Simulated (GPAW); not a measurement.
Runs of GPAW 26.7.0 on Hf. The structure is hexagonal, space group P6_3/mmc (No. 194). Conventional cell: a = 3.197 Å, b = 3.197 Å, c = 5.058 Å, α = 90.00°, β = 90.00°, γ = 120.00°. Hf (site symmetry -6m2) is surrounded by 12 Hf at 3.13 to 3.20 Å. 

| task | level | potentials or basis | cell | k mesh | cutoff (eV) | maxiter | convergence | optimizer | fmax | max steps | mesh quality | gap on the mesh (eV) | pressure (GPa) | relaxed volume (Å³/atom) |
| --- | --- | --- | --- | --- | --- | --- | --- | --- | --- | --- | --- | --- | --- | --- |
| single point | r2SCAN | GPAW PAW data sets (gpaw-data 1.2.1), pw | as given | 8 × 8 × 4 | 500 | 120 | default | - | - | - | not flagged | none | 0.0 | - |
| relaxation of cell and atoms | PBEsol+D3 | PAW data sets generated in the run's folder for this functional, pw | relaxed | 8 × 8 × 5 | 600 | 150 | density=1e-05 forces=0.0001 | BFGS | 0.02 eV/Å | 60 | not flagged | none | 0.0 | (a) |
| relaxation of cell and atoms | PBEsol | PAW data sets generated in the run's folder for this functional, pw | relaxed | 8 × 8 × 5 | 600 | 150 | density=1e-05 forces=0.0001 | BFGS | 0.02 eV/Å | 60 | not flagged | none | 0.1 | 21.72 |
| hybrid scf | TPSSh | GPAW PAW data sets (gpaw-data 1.2.1), pw | as given | 4 × 4 × 2 | 500 | 40 | - | - | - | - | coarse | none | - | - |
| relaxation of cell and atoms | PBEsol+D4 | PAW data sets generated in the run's folder for this functional, pw | relaxed | 8 × 8 × 5 | 600 | 150 | density=1e-05 forces=0.0001 | BFGS | 0.02 eV/Å | 60 | not flagged | none | 0.1 | 21.55 |

Alike in all rows: no spin polarisation; smearing fermi-dirac 0.05 eV.

Question: Fill in the values left out.

Answer: (a) 21.14.

Caveats: some runs use coarse meshes; the real-space grid changes only in steps as the cell moves (some runs); the PAW data sets were made with another functional, which shifts forces and pressure a little (some runs); pairwise dispersion overbinds metals, which lowers pressure and volume (some runs); the cutoff is short for stress and forces, so pressures can be off by a GPa or more (some runs); exact exchange converges slowly with the k mesh, and this mesh is small (some runs); the scaled meta-GGA exchange is a class typed in the script (some runs).

A k mesh can miss the band edges, and the runs leave out spin-orbit coupling on Hf.

A gap of «none» marks a metal or a gap under the smearing width.

Runs at the PBE level aren't shown here.

Timing: 5 timed runs behind this (inputs of 2 atoms) took 61 s to 49 min of wall time each (median 69 s), on one thread of Arm Neoverse V1 or Intel Xeon Platinum 8488C (Sapphire Rapids). Among them: r2SCAN single point, 61 s; PBEsol cell relaxation, 68 s; PBEsol+D4 cell relaxation, 69 s; PBEsol+D3 cell relaxation, 1.8 min. The times give a sense of scale, and aren't a controlled comparison. The hosts were shared with other jobs, which can slow a run.
